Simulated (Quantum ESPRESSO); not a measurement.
Wanted: the native input for a Quantum ESPRESSO 7.5 run.

```yaml
Task: single point
Functional: PBE
Potentials_or_basis: SSSP 1.3 efficiency PBE
Cutoff: 748 eV
Density_cutoff: 5987 eV
k_mesh: 8 × 8 × 8
Occupations: fermi-dirac, width 0.05 eV
Spin: no spin polarisation
Mixing_beta: 0.5
Most_SCF_iterations: 120
SCF_threshold: 4e-10 Ry
```

LaAs:

```
La As
1.0
     0.00000    3.07550    3.07550
     3.07550    0.00000    3.07550
     3.07550    3.07550    0.00000
La As
1 1
Cartesian
  3.0755 3.0755 3.0755
  0.0000 0.0000 0.0000
```

One way to write it, as run:

pw.in

```
&CONTROL
  calculation = 'scf'
  prefix = 'pwscf'
  outdir = './tmp'
  pseudo_dir = './pseudo'
  tprnfor = .true.
  tstress = .true.
  disk_io = 'low'
/
&SYSTEM
  ibrav = 0
  nat = 2
  ntyp = 2
  ecutwfc = 55
  ecutrho = 440
  nbnd = 14
  occupations = 'smearing'
  smearing = 'fd'
  degauss = 0.00367493
/
&ELECTRONS
  conv_thr = 4d-10
  electron_maxstep = 120
  mixing_beta = 0.5
/
ATOMIC_SPECIES
La   138.9055 La.paw.z_11.atompaw.wentzcovitch.v1.2.upf
As    74.9216 As.pbe-n-rrkjus_psl.0.2.UPF
CELL_PARAMETERS angstrom
   0.0000000000    3.0755000000    3.0755000000
   3.0755000000    0.0000000000    3.0755000000
   3.0755000000    3.0755000000    0.0000000000
ATOMIC_POSITIONS crystal
La     0.5000000000    0.5000000000    0.5000000000
As     0.0000000000    0.0000000000    0.0000000000
K_POINTS automatic
8 8 8 0 0 0
```

pp_density.in

```
&INPUTPP
  prefix = 'pwscf'
  outdir = './tmp'
  filplot = 'density.dat'
  plot_num = 0
/
&PLOT
  nfile = 1
  filepp(1) = 'density.dat'
  iflag = 3
  output_format = 6
  fileout = 'density.cube'
/
```

pp_potential.in

```
&INPUTPP
  prefix = 'pwscf'
  outdir = './tmp'
  filplot = 'potential.dat'
  plot_num = 11
/
&PLOT
  nfile = 1
  filepp(1) = 'potential.dat'
  iflag = 3
  output_format = 6
  fileout = 'potential.cube'
/
```

Potentials or basis: SSSP 1.3 efficiency PBE.

Command:

```console
$ OMP_NUM_THREADS=1 pw.x -in pw.in > pw.out
$ OMP_NUM_THREADS=1 pp.x -in pp_density.in > pp_density.out
$ OMP_NUM_THREADS=1 pp.x -in pp_potential.in > pp_potential.out
```

Results of the run:

The pressure is 1.6 GPa and the band gap on the k mesh is none (metal or under the smearing width).

Run time: 110 s on 1 thread of Arm Neoverse V1, with other jobs on the host, peak memory 0.63 GiB.
